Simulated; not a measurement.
**HgS (Fm-3m): energy and pressure against volume**

How does HgS (Fm-3m) respond to strong compression and slight expansion?

Program: an electronic-structure code. Level of theory: DFT PBE, scalar-relativistic, plane waves, PAW. These are calculated values, not measurements.

The runs add the D3(BJ) dispersion term to the functional named.

## Step 1: The system as given

It takes space group Fm-3m (No. 225, cubic). The conventional cell has a = 5.490 Å, b = 5.490 Å, c = 5.490 Å, α = 90.00°, β = 90.00°, γ = 90.00°. Hg (site symmetry m-3m) is surrounded by 6 S at 2.75 Å. S (site symmetry m-3m) is surrounded by 6 Hg at 2.75 Å.

As a file:

```
CELL_PARAMETERS angstrom
0.00000 2.74509 2.74509
2.74509 0.00000 2.74509
2.74509 2.74509 0.00000
ATOMIC_POSITIONS crystal
Hg 0.00000 0.00000 0.00000
S 0.50000 0.50000 0.50000
```

This cell comes from an earlier session at PBE: 20.686 Å³/atom at 0.04 GPa, on a 10×10×10 mesh.

## Step 2: Volume × 0.96

Contents of input.yaml:

```yaml
crystal:
  lattice:
    - [0.0, 2.7079911987, 2.7079911987]
    - [2.7079911987, 0.0, 2.7079911987]
    - [2.7079911987, 2.7079911987, 0.0]
  atoms:
    - { symbol: Hg, position: [0.0, 0.0, 0.0] }
    - { symbol: S, position: [0.5, 0.5, 0.5] }
basis:
  ecutwfc: 420
  ecutrho_ratio: 4
kpoints:
  mp_grid: { grid: [12, 12, 12] }
hamiltonian:
  xc: pbe
  dispersion: d3bj
scf:
  occupations: { method: gaussian, width: 0.05 }
output:
  forces: true
  stress: true
  eigenvalues: true
```

Run with:

```
> dft run input.yaml --threads 1 --pin off --max-ram 2560MiB --backend cpu --events-out ev --progress --plain --runs-dir out
```

The runs that follow: Volume × 1.04; Volume × 0.92; Volume × 0.88; Volume × 0.84; Volume × 0.8.

What does the calculation give? Wanted: range of pressure; V0; B0; B0′.

**Answer**, as computed:

```
         quantity             value
range of pressure  -2.7 to 29.2 GPa
         V0 (fit)     20.64 Å³/atom
         B0 (fit)            77 GPa
        B0′ (fit)              4.90
```

A third-order Birch-Murnaghan fit follows the points with an rms miss of 0.34 meV/atom. The k mesh is not the same at all volumes. Symmetry fixes shape and sites, so only the volume changes. Other structures may be lower in enthalpy at these pressures. Spin–orbit coupling is left out, though the cell holds Hg; in elements this heavy it can shift levels and gaps by tenths of an eV.

Cost: 7 of the runs behind this (PBE+D3(BJ) single point; inputs of 2 atoms) took 0.82 to 1.1 s of wall time each (median 0.98 s), on one thread of AMD EPYC 9R45 (Zen 5). The hosts were shared with other jobs. The program was a development build.
